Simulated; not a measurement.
Debugging a scan of the Hubbard U of TiS2, space group P-3m1 (the DFT code, driven from Python).

The cells in order, each with its output:

```python
from dataclasses import dataclass

import dft as az
import numpy as np


@dataclass
class Options:
    xc: str = "PBE"
    dispersion: str = "d3bj"
    occupations: str = "Fixed"
    k_length: int = 22
```

```python
cfg = Options()
```

```python
def count_gap(report):
    # lowest empty less highest filled band, counting bands; zero where they overlap
    return max(report.get("gap_by_band_count_ev") or 0.0, 0.0)
```

```python
lattice = az.Lattice.of(
    (3.412, 0.0, 0.0),
    (-1.706, 2.954879, 0.0),
    (0.0, 0.0, 5.695),
)
sites = [
    ("Ti", (0.0, 0.0, 0.0)),
    ("S", (1 / 3, 2 / 3, 0.25)),
    ("S", (2 / 3, 1 / 3, 0.75)),
]
crystal = az.Crystal(lattice=lattice)
for symbol, position in sites:
    crystal = crystal.atom(symbol, position)
```

```python
len(crystal.resolved().sites)
```

    3

```python
calc = (
    crystal.calculation()
    .basis(31 * az.Ry, xc_grid=2)
    .eigensolver("davidson", mixed_precision=False)
    .scf(lower_state_search="light")
    .functional(cfg.xc, dispersion=cfg.dispersion)
    .occupations(cfg.occupations)
    .mixing("broyden")
    .kpoints(length=cfg.k_length)
    .band_table()
)
rows = []
for u in [0.0, 2.0, 4.0, 6.0]:
    rep = calc.hubbard("Ti", "d", u_eff=u).run(threads=1).report
    shell = rep["hubbard"]["n_scf"]
    rows.append((u, count_gap(rep), sum(shell) / len(shell), rep["n_iterations"]))
print("      U_eff eV  gap by band count eV  Ti d occupation (projector)      iterations")
for row in rows:
    print(f"{str(row[0]):>14s}  {row[1]:20.3f}  {row[2]:27.4f}  {row[3]:14d}")
print("eigenvalues of the first occupation matrix at the last U, by spin:")
for channel in rep["hubbard"]["n_eig"][0]:
    print("  ", " ".join(f"{n:.3f}" for n in channel))
```

    RunWarning: iter 1: σ=0 fill of 12 bands saw a band overlap (occupied 7.5446 eV > unoccupied 6.9320 eV) — on an unconverged iterate often a transient of an unconverged empty band; one that stands at the close is told there (band_overlap_at_count); if the run fails to converge, the spectrum is likely genuinely metallic [...]
    RunWarning: the bands overlap at the fill by count (12 filled at each k-point of a channel): the highest filled level, 7.881347 eV at k-index 0, stands 0.0811 eV over the lowest empty one, 7.800252 eV at k-index 13, so that a fill of the lowest levels lies lower and no gap is reported. A metal, or a carrier in a [...]
          U_eff eV  gap by band count eV  Ti d occupation (projector)      iterations
               0.0                 0.000                       2.6830              12
               2.0                 0.184                       2.5851              10
               4.0                 0.571                       2.4819              10
               6.0                 1.123                       2.3821              11
    eigenvalues of the first occupation matrix at the last U, by spin:
       0.101 0.113 0.113 0.433 0.433

No error stopped it. What is wrong with the input all the same?

The fault: fixed occupations, though the bands overlap at this level of theory. The change:

```diff
--- before
+++ after
@@
     dispersion: str = "d3bj"
-    occupations: str = "Fixed"
+    occupations: str = "fermi_dirac"
+    width_ev: float = 0.05
     k_length: int = 22
@@
     .functional(cfg.xc, dispersion=cfg.dispersion)
-    .occupations(cfg.occupations)
+    .occupations(cfg.occupations, width=cfg.width_ev)
     .mixing("broyden")
```

Notebook, run cell by cell (the value of a cell's last expression is shown):

In [1]:
```python
from dataclasses import dataclass

import dft as az
import numpy as np


@dataclass
class Options:
    xc: str = "PBE"
    dispersion: str = "d3bj"
    occupations: str = "fermi_dirac"
    width_ev: float = 0.05
    k_length: int = 22
```

In [2]:
```python
cfg = Options()
```

In [3]:
```python
def count_gap(report):
    # lowest empty less highest filled band, counting bands; zero where they overlap
    return max(report.get("gap_by_band_count_ev") or 0.0, 0.0)
```

In [4]:
```python
lattice = az.Lattice.of(
    (3.412, 0.0, 0.0),
    (-1.706, 2.954879, 0.0),
    (0.0, 0.0, 5.695),
)
sites = [
    ("Ti", (0.0, 0.0, 0.0)),
    ("S", (1 / 3, 2 / 3, 0.25)),
    ("S", (2 / 3, 1 / 3, 0.75)),
]
crystal = az.Crystal(lattice=lattice)
for symbol, position in sites:
    crystal = crystal.atom(symbol, position)
```

In [5]:
```python
len(crystal.resolved().sites)
```
Out [5]:
```text
3
```

In [6]:
```python
calc = (
    crystal.calculation()
    .basis(31 * az.Ry, xc_grid=2)
    .eigensolver("davidson", mixed_precision=False)
    .scf(lower_state_search="light")
    .functional(cfg.xc, dispersion=cfg.dispersion)
    .occupations(cfg.occupations, width=cfg.width_ev)
    .mixing("broyden")
    .kpoints(length=cfg.k_length)
    .band_table()
)
rows = []
for u in [0.0, 2.0, 4.0, 6.0]:
    rep = calc.hubbard("Ti", "d", u_eff=u).run(threads=1).report
    shell = rep["hubbard"]["n_scf"]
    rows.append((u, count_gap(rep), sum(shell) / len(shell), rep["n_iterations"]))
print("      U_eff eV  gap by band count eV  Ti d occupation (projector)      iterations")
for row in rows:
    print(f"{str(row[0]):>14s}  {row[1]:20.3f}  {row[2]:27.4f}  {row[3]:14d}")
print("eigenvalues of the first occupation matrix at the last U, by spin:")
for channel in rep["hubbard"]["n_eig"][0]:
    print("  ", " ".join(f"{n:.3f}" for n in channel))
```
```text
      U_eff eV  gap by band count eV  Ti d occupation (projector)      iterations
           0.0                 0.000                       2.6914               9
           2.0                 0.188                       2.5868              10
           4.0                 0.571                       2.4820              11
           6.0                 1.124                       2.3820              11
eigenvalues of the first occupation matrix at the last U, by spin:
   0.101 0.112 0.112 0.433 0.433
```

Reading the output:
- No spin polarisation was allowed.
- Dispersion corrections can be off by several per cent in the lattices of metals, and by several GPa in the pressure at a fixed cell.
- U, its shell and the double counting are chosen to explore, and aren't derived for this compound.
- A gap by band count of zero or less means overlapping bands, a metal.
- A Hubbard U without spin forces both spins into the same orbitals, which can open a gap or pick a state that a spin-polarised run wouldn't.
- The starting cell is as deposited in a crystallographic database; the results hold for this polymorph, which needn't be the stable one.
- Gaps and levels are Kohn-Sham values on a finite set of k-points.
- Shell occupations and the effect of U depend on the projectors; a run with no .spin step is spin-unpolarised, and each U may end in a state that isn't the lowest.
- Timing: 8.1 s on 1 thread of Arm Neoverse V2 (shared host), peak memory 0.38 GiB.
